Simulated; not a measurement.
# Se: stiffness from a series of strains

```xyz
3
Lattice="4.3552 0.0000 0.0000 -2.1776 3.7717 0.0000 0.0000 0.0000 4.9494" Properties=species:S:1:pos:R:3 pbc="T T T"
Se    0.9451    0.0000    0.8249
Se   -0.4725    0.8185    4.1245
Se    1.7050    2.9532    2.4747
```

Atoms are numbered in the order listed.

The geometry is COD entry 9008579, unchecked; take it as a test cell.

These are results of DFT, PBE, all-electron LAPW, scalar-relativistic, not measurements.

Settings: a Γ-centred 8×8×6 k mesh, Fermi–Dirac smearing of 0.03 eV, basis error target 0.5 meV/atom, no spin polarisation.

The strain is applied along the Cartesian axes of the cell as listed (the other components stay zero). Fractional coordinates are held (clamped ions).

σ is the change of stress from the unstrained cell, whose pressure is 5.52 GPa (positive in compression); in σ tension is positive, so slopes are stress–strain coefficients at that pressure.

Only quantities that a quadratic follows smoothly over the whole series are listed; rougher ones are left out.

```
    εzz  σzz (GPa)  σxx (GPa)
-0.0300      -4.89      -2.29
-0.0200      -3.19      -1.48
-0.0100      -1.56      -0.72
 0.0000       0.00       0.00
 0.0200       2.92       1.30
 0.0300       4.29       1.89
```

(1) Fit the series and read off the stiffness at zero strain.

(2) One run, at εzz = 0.0100, is withheld. Predict its row.

## Answers

(1) Least-squares fits y = p0 + p1 x + p2 x² to the rows give σzz (GPa): p1 = 153, p2 = -330; σxx (GPa): p1 = 69.6, p2 = -220. So C33 = 153 GPa and C13 = 70 GPa, for these axes.

(2) The fits give 1.50, 0.67; the run gave 1.49, 0.67.

Time and hardware: 7 timed runs behind this (inputs of 3 atoms) took 66 s to 2.7 min of wall time each (median 1.9 min), on one thread of Arm Neoverse V1 or Intel Xeon Platinum 8488C (Sapphire Rapids), where recorded. Launch command of the longest: `dft run input.yaml --threads 1 --pin off --max-ram 3072MiB --backend cpu --events-out ev --progress --plain --runs-dir out`. Some hosts were shared, so the times are rough. The program was a development build.
